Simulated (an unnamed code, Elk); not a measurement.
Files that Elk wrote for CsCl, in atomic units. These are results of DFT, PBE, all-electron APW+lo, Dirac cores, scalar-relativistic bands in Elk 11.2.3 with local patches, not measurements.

```xyz
2
Lattice="4.1230 0.0000 0.0000 0.0000 4.1230 0.0000 0.0000 0.0000 4.1230" Properties=species:S:1:pos:R:3 pbc="T T T"
Cs    0.0000    0.0000    0.0000
Cl    2.0615    2.0615    2.0615
```

The cell is COD entry 9008789, as deposited and not checked against the literature; nothing was relaxed.

Numerical set-up: a Γ-centred 6×6×6 k mesh, Fermi–Dirac smearing of 0.0136 eV, R·Kmax = 8 on the mean sphere radius, lmax = 10, no spin polarisation; local orbitals for empty d or f shells were added to the species files; the unnamed code's LAPW agrees with Elk's plain run of this crystal within 0.15 eV in the gap (where the two part, Elk's levels and gaps are left out).

LINENGY.OUT

```
Species : 1 (Cs), atom : 1
 APW functions :
  l = 0, energy derivative = 0 :   0.1500000000    
  l = 1, energy derivative = 0 :   0.1500000000    
  l = 2, energy derivative = 0 :   0.1500000000    
  l = 3, energy derivative = 0 :   0.1500000000    
  l = 4, energy derivative = 0 :   0.1500000000    
  l = 5, energy derivative = 0 :   0.1500000000    
  l = 6, energy derivative = 0 :   0.1500000000    
  l = 7, energy derivative = 0 :   0.1500000000    
  l = 8, energy derivative = 0 :   0.1500000000    
  l = 9, energy derivative = 0 :   0.1500000000    
  l = 10, energy derivative = 0 :   0.1500000000    
 local-orbital functions :
  l.o. = 1, l = 0, energy derivative = 0 :   0.1500000000    
  l.o. = 1, l = 0, energy derivative = 1 :   0.1500000000    
  l.o. = 2, l = 1, energy derivative = 0 :   0.1500000000    
  l.o. = 2, l = 1, energy derivative = 1 :   0.1500000000    
  l.o. = 3, l = 2, energy derivative = 0 :   0.1500000000    
  l.o. = 3, l = 2, energy derivative = 1 :   0.1500000000    
  l.o. = 4, l = 2, energy derivative = 0 :   0.1500000000    
  l.o. = 4, l = 2, energy derivative = 0 :   -2.390340065    
  l.o. = 5, l = 0, energy derivative = 0 :   0.1500000000    
  l.o. = 5, l = 0, energy derivative = 0 :  -0.6248397168    
  l.o. = 6, l = 1, energy derivative = 0 :   0.1500000000    
  l.o. = 6, l = 1, energy derivative = 0 :  -0.7380019382E-01
  l.o. = 7, l = 3, energy derivative = 0 :   0.5000000000    
  l.o. = 7, l = 3, energy derivative = 1 :   0.5000000000    
  l.o. = 8, l = 3, energy derivative = 0 :   0.5000000000    
  l.o. = 8, l = 3, energy derivative = 1 :   0.5000000000    
  l.o. = 8, l = 3, energy derivative = 2 :   0.5000000000    
Species : 2 (Cl), atom : 1
 APW functions :
  l = 0, energy derivative = 0 :   0.1500000000    
  l = 1, energy derivative = 0 :   0.1500000000    
  l = 2, energy derivative = 0 :   0.1500000000    
  l = 3, energy derivative = 0 :   0.1500000000    
  l = 4, energy derivative = 0 :   0.1500000000    
  l = 5, energy derivative = 0 :   0.1500000000    
  l = 6, energy derivative = 0 :   0.1500000000    
  l = 7, energy derivative = 0 :   0.1500000000    
  l = 8, energy derivative = 0 :   0.1500000000    
  l = 9, energy derivative = 0 :   0.1500000000    
  l = 10, energy derivative = 0 :   0.1500000000    
 local-orbital functions :
  l.o. = 1, l = 0, energy derivative = 0 :   0.1500000000    
  l.o. = 1, l = 0, energy derivative = 1 :   0.1500000000    
  l.o. = 2, l = 1, energy derivative = 0 :   0.1500000000    
  l.o. = 2, l = 1, energy derivative = 1 :   0.1500000000    
  l.o. = 3, l = 0, energy derivative = 0 :   0.1500000000    
  l.o. = 3, l = 0, energy derivative = 0 :  -0.2736330095    
  l.o. = 4, l = 2, energy derivative = 0 :   0.3000000000    
  l.o. = 4, l = 2, energy derivative = 1 :   0.3000000000    
  l.o. = 5, l = 2, energy derivative = 0 :   0.3000000000    
  l.o. = 5, l = 2, energy derivative = 1 :   0.3000000000    
  l.o. = 5, l = 2, energy derivative = 2 :   0.3000000000
```

EVALCORE.OUT

```
Species :    1 (Cs), atom :    1
 n =  1, l =  0, k =  1 :   -1314.277230    
 n =  2, l =  0, k =  1 :   -205.8063175    
 n =  2, l =  1, k =  1 :   -193.5889335    
 n =  2, l =  1, k =  2 :   -180.6426207    
 n =  3, l =  0, k =  1 :   -42.52435030    
 n =  3, l =  1, k =  1 :   -37.42295022    
 n =  3, l =  1, k =  2 :   -34.94174265    
 n =  3, l =  2, k =  2 :   -25.98269015    
 n =  3, l =  2, k =  3 :   -25.45592507    
 n =  4, l =  0, k =  1 :   -7.753067119    
 n =  4, l =  1, k =  1 :   -5.922572295    
 n =  4, l =  1, k =  2 :   -5.416494824    
Species :    2 (Cl), atom :    1
 n =  1, l =  0, k =  1 :   -100.6911463    
 n =  2, l =  0, k =  1 :   -8.880942504    
 n =  2, l =  1, k =  1 :   -6.677886597    
 n =  2, l =  1, k =  2 :   -6.615543730
```

**Question.** The reference level, the valence-band top, lies at 0.05877 Ha. How far below it, in eV, is the 3p1/2 level of the first atom?

**Answer.** 1019.9 eV.

Wall time with 2 atoms in the input: unnamed code, 8.9 s on one thread (processor not recorded). The unnamed code was a development build.
